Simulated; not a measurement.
YbSe:

```
Yb Se
1.0
     0.00000    2.93350    2.93350
     2.93350    0.00000    2.93350
     2.93350    2.93350    0.00000
Yb Se
1 1
Cartesian
  0.0000 0.0000 0.0000
  2.9335 2.9335 2.9335
```

Program: an electronic-structure code. Alike in all runs: potentials or basis built-in PAW; spin collinear, ferromagnetic start; cell as given; cutoff (eV) 420; smearing fermi-dirac 0.05 eV. Hardware: 2 threads of Arm Neoverse V2, with other jobs on the host.

Order these runs on this cell by their wall time, lowest first.
A. task projected density of states; level PBEsol+U; U Yb f U = 2 eV; k mesh 8 × 8 × 8; hubbard projectors ortho-atomic (the default); double counting fll (the default)
B. task projected density of states; level PBEsol; k mesh 8 × 8 × 8
C. task single point; level PBEsol; fixed moment (μB) 0.2; k mesh 7 × 7 × 7

C (2.5 s), B (6 s), A (28 s).

Caveats: spin-orbit coupling is left out, which moves the levels of the heavy elements; without U or exact exchange the f levels are misplaced, which can close gaps and shift moments and volumes (some runs); the total moment is fixed, so each spin has its own Fermi level (some runs); the magnetic or orbital state may not be the lowest (some runs); the starting moments weren't kept (some runs).
